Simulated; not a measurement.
## Vacancy hop by nudged elastic band: As$_{2}$Ru

Launch command:

```bash
dft run input.yaml --threads 4 --pin off --max-ram 8192MiB --backend cpu --events-out ev --progress --plain --runs-dir out
```

input.yaml:

```yaml
crystal:
  lattice:
    - [10.875764, 0.0, 0.0]
    - [0.0, 6.194772, 0.0]
    - [0.0, 0.0, 5.947918]
  atoms:
    - { symbol: Ru, position: [-0.00167103, -0.00382658, -0.00536831] }
    - { symbol: Ru, position: [0.25039862, 0.50216526, 0.25973163] }
    - { symbol: As, position: [0.08383403, 0.36666469, 0.00309264] }
    - { symbol: As, position: [0.41332612, 0.63134173, 0.00286405] }
    - { symbol: As, position: [0.33220047, 0.13239452, 0.24802956] }
    - { symbol: As, position: [0.16348132, 0.86314317, 0.25274687] }
    - { symbol: Ru, position: [-0.0018277, -0.00041949, 0.50066825] }
    - { symbol: Ru, position: [0.25078653, 0.49955187, 0.7464321] }
    - { symbol: As, position: [0.08432653, 0.36477059, 0.49687643] }
    - { symbol: As, position: [0.41716546, 0.63086236, 0.49896057] }
    - { symbol: As, position: [0.33493681, 0.13440657, 0.749651] }
    - { symbol: As, position: [0.1650155, 0.86717415, 0.75143742] }
    - { symbol: Ru, position: [0.5016448, 0.00389972, -0.00196905] }
    - { symbol: Ru, position: [0.75374769, 0.50146372, 0.25231168] }
    - { symbol: As, position: [0.58214438, 0.36331486, -0.00047782] }
    - { symbol: As, position: [0.91485622, 0.63345906, -0.00599761] }
    - { symbol: As, position: [0.83167096, 0.12840372, 0.25194764] }
    - { symbol: As, position: [0.66371414, 0.86841908, 0.24846952] }
    - { symbol: Ru, position: [0.49872388, 0.002952, 0.49876377] }
    - { symbol: Ru, position: [0.75107076, 0.49917257, 0.75175356] }
    - { symbol: As, position: [0.5861459, 0.36573316, 0.49991345] }
    - { symbol: As, position: [0.9138059, 0.62982273, 0.50178523] }
    - { symbol: As, position: [0.83621037, 0.1307213, 0.74392267] }
kpoints:
  mp_grid: { grid: [2, 2, 3] }
magnetization:
  spin_polarized: false
scf:
  occupations: { method: fermi_dirac, width: 0.1 }
hamiltonian:
  pseudopotentials: { kind: paw }
  xc: pbe
basis:
  ecutwfc: 420
neb:
  images: 5
  relax_end_points: true
  climbing: true
  f_tol: 0.1
  max_iterations: 40
  order_check: false
  final_atoms:
    - { symbol: Ru, position: [-0.00167103, -0.00382658, -0.00536831] }
    - { symbol: Ru, position: [0.25039862, 0.50216526, 0.25973163] }
    - { symbol: As, position: [0.08383403, 0.36666469, 0.00309264] }
    - { symbol: As, position: [0.41332612, 0.63134173, 0.00286405] }
    - { symbol: As, position: [0.33220047, 0.13239452, 0.24802956] }
    - { symbol: As, position: [0.16348132, 0.86314317, 0.25274687] }
    - { symbol: Ru, position: [-0.0018277, -0.00041949, 0.50066825] }
    - { symbol: Ru, position: [0.25078653, 0.49955187, 0.7464321] }
    - { symbol: As, position: [0.08432653, 0.36477059, 0.49687643] }
    - { symbol: As, position: [0.41716546, 0.63086236, 0.49896057] }
    - { symbol: As, position: [0.33493681, 0.13440657, 0.749651] }
    - { symbol: As, position: [0.1650155, 0.86717415, 0.75143742] }
    - { symbol: Ru, position: [0.5016448, 0.00389972, -0.00196905] }
    - { symbol: Ru, position: [0.75374769, 0.50146372, 0.25231168] }
    - { symbol: As, position: [0.58214438, 0.36331486, -0.00047782] }
    - { symbol: As, position: [0.91485622, 0.63345906, -0.00599761] }
    - { symbol: As, position: [0.83167096, 0.12840372, 0.25194764] }
    - { symbol: As, position: [0.66371414, 0.86841908, 0.24846952] }
    - { symbol: Ru, position: [0.49872388, 0.002952, 0.49876377] }
    - { symbol: Ru, position: [0.75107076, 0.49917257, 0.75175356] }
    - { symbol: As, position: [0.5861459, 0.36573316, 0.49991345] }
    - { symbol: As, position: [0.9138059, 0.62982273, 0.50178523] }
    - { symbol: As, position: [0.66320818, -0.13378389, 0.74617806] }
```

Origin of the cell: a database entry, scaled a little.

The cell is 2×1×2 cells of As2Ru with one As taken out; atom 23 (As) hops into the empty site, 2.50 Å away before the end points are relaxed. All atoms were shaken by about 0.02 Å first.

Output (shortened):

```
Warning: neb: disabling space-group detection — the band's intermediate images generally break the endpoint symmetry, so no spatial operation reduces the k-mesh or symmetrises the density, ex […]
Pseudopotentials: kind: paw
Pseudopotential: Ru, paw, valence charge 16, recommended cutoff 420 eV (normal), Ru.paw
Pseudopotential: As, paw, valence charge 15, recommended cutoff 420 eV (normal), As.paw
Functional definition: PBE
  exchange = pbe_x(kappa = kappa, mu = beta*pi^2/3)
  correlation = pbe_c(beta = beta)
parallel-image band execution: 4 concurrent image workers
NEB image 0
Crystal: 23 atoms, lattice volume = 400.728 Å³
Basis set: ecut = 420 eV, 7819 PW (Γ), exchange–correlation on 150×90×80 points (8 copies of the dense FFT grid, shifted against one another)
Bands: 212, of which v1, the nominal top of the filled ones, is band 177 counted from 1 (176 counted from 0)
[… 6 lines left out …]
Initial density: superposition of atomic densities (neutral atoms: chi_scale 0, normalization atom), corrected by the library's trained network
Functional: x = pbe(κ = 0.804, μ = 0.219515), c = pbe(β = 0.066725)
SCF iter   1: F=—  HF=-119876.939995 eV  Δρ=5.23e-3  dr2=1.05e-1  defer=71
SCF iter   2: F=—  HF=-119876.945188 eV  Δρ=3.61e-3  dr2=1.05e-1  defer=87
SCF iter   3: F=—  HF=-119876.932409 eV  Δρ=1.56e-3  dr2=1.83e-2  defer=87
[… 5 lines left out …]
SCF iter   9: F=—  HF=-119876.929744 eV  Δρ=8.69e-6  dr2=4.23e-7  defer=82
SCF iter  10: F=—  HF=-119876.929744 eV  Δρ=3.94e-6  dr2=1.01e-7
SCF iter  11: F=-119876.929744 eV  HF=-119876.929744 eV  Δρ=1.33e-6  dr2=6.88e-9
NEB iter   1: max|band force component| = 1.131e0 eV/Å  barrier→ = 1.4038 eV  barrier← = 1.4038 eV  Δτ_max = 0.1130 Å  (76 SCF iters)
NEB iter   2: max|band force component| = 3.324e-1 eV/Å  barrier→ = 1.3236 eV  barrier← = 1.3236 eV  CI = image 3  Δτ_max = 0.0286 Å  (46 SCF iters)
NEB iter   3: max|band force component| = 1.646e-1 eV/Å  barrier→ = 1.2944 eV  barrier← = 1.2944 eV  CI = image 3  Δτ_max = 0.0205 Å  (43 SCF iters)
NEB iter   4: max|band force component| = 4.428e-2 eV/Å  barrier→ = 1.2941 eV  barrier← = 1.2941 eV  CI = image 3  Δτ_max = 0.0000 Å  (36 SCF iters)
--- NEB band (7 images, 4 band iterations, 201 SCF iterations, 97 more in tests of the images' electronic states and relaxations of end points) ---
  forward barrier  = 1.294107 eV
  backward barrier = 1.294118 eV
  lagrangian_above_aufbau_ev (what the smearing adds, to first order; not taken off the barriers): saddle image -0.248344 eV, end points -0.101475 and -0.101754 eV
  climbing image's point = of an order that was not read
  energies are F+E_penalty+E_count in eV, relative to image 0
  image     s (Å)  Δ vs image 0  max|band force component| (eV/Å)
      0    0.0000      0.000000                                 —
      1    0.4770      0.129658                          4.428e-2
      2    0.9540      0.621715                          3.380e-2
  *   3    1.4309      1.294107                          1.462e-2
      4    1.9072      0.623360                          3.334e-2
      5    2.3833      0.131012                          4.351e-2
      6    2.8595     -0.000011                                 —
```

The converged band:

| image | path over all atoms (Å) | ΔF (eV) | As x | y | z (Å) |
| --- | --- | --- | --- | --- | --- |
| 0 | 0.00 | 0.000 | 9.17 | 0.92 | 4.46 |
| 1 | 0.48 | 0.130 | 8.82 | 0.62 | 4.46 |
| 2 | 0.95 | 0.622 | 8.45 | 0.32 | 4.46 |
| 3 | 1.43 | 1.294 | 8.15 | 0.00 | 4.46 |
| 4 | 1.91 | 0.623 | 7.86 | -0.33 | 4.46 |
| 5 | 2.38 | 0.131 | 7.48 | -0.62 | 4.46 |
| 6 | 2.86 | 0.000 | 7.14 | -0.93 | 4.46 |

Highest image (3), forces in eV/Å:

```xyz
23
Lattice="10.876 0.000 0.000 0.000 6.195 0.000 0.000 0.000 5.948" Properties=species:S:1:pos:R:3:forces:R:3 pbc="T T T" image=3
Ru   -0.040   -0.043   -0.001    0.001   -0.004    0.003
Ru    2.714    3.093    1.486   -0.001    0.000    0.000
As    0.919    2.218   -0.017    0.000    0.002    0.001
As    4.509    3.967   -0.017    0.000   -0.002    0.001
As    3.710    0.826    1.486    0.015   -0.002    0.000
As    1.717    5.360    1.486   -0.014    0.001    0.000
Ru   -0.040   -0.043    2.973    0.001   -0.004   -0.003
Ru    2.714    3.093    4.460    0.000    0.000    0.000
As    0.919    2.218    2.990    0.000    0.002   -0.001
As    4.509    3.967    2.989    0.000   -0.001   -0.001
As    3.661    0.824    4.460   -0.007   -0.006    0.000
As    1.766    5.362    4.460    0.007    0.006    0.000
Ru    5.467    0.034   -0.001   -0.002    0.005    0.004
Ru    8.152    3.093    1.486    0.000    0.000    0.000
As    6.368    2.295   -0.017    0.000    0.000    0.000
As    9.935    3.890   -0.017    0.000   -0.001    0.000
As    9.084    0.836    1.486    0.002    0.003    0.000
As    7.220    5.350    1.486   -0.002   -0.003    0.000
Ru    5.468    0.034    2.973   -0.003    0.005   -0.004
Ru    8.151    3.094    4.460   -0.001    0.001    0.000
As    6.368    2.295    2.989    0.000    0.000    0.000
As    9.935    3.890    2.989    0.000   -0.001    0.000
As    8.152   -0.004    4.460    0.001   -0.001    0.000
```

Barrier of this path: 1.29 eV forwards, 1.29 eV backwards, after 4 band iterations.

Caveats: no moments, though an odd count or open d shells may carry them; the k mesh is coarse if the cell is a metal; a small cell with a neutral vacancy and no spin, whose shape can make like sites unlike; the cell is held at a rescaled volume, and strain moves barriers; the hop was drawn among near neighbours and need not be the easiest path; few images and a loose tolerance, and neither the top nor the ends were tested for their order.

It ran for 11 min on 4 threads of Intel(R) Xeon(R) Platinum 8175M CPU @ 2.50GHz (Skylake/Cascade Lake), on a shared host, peak memory 4 GiB, from the program's own first density.
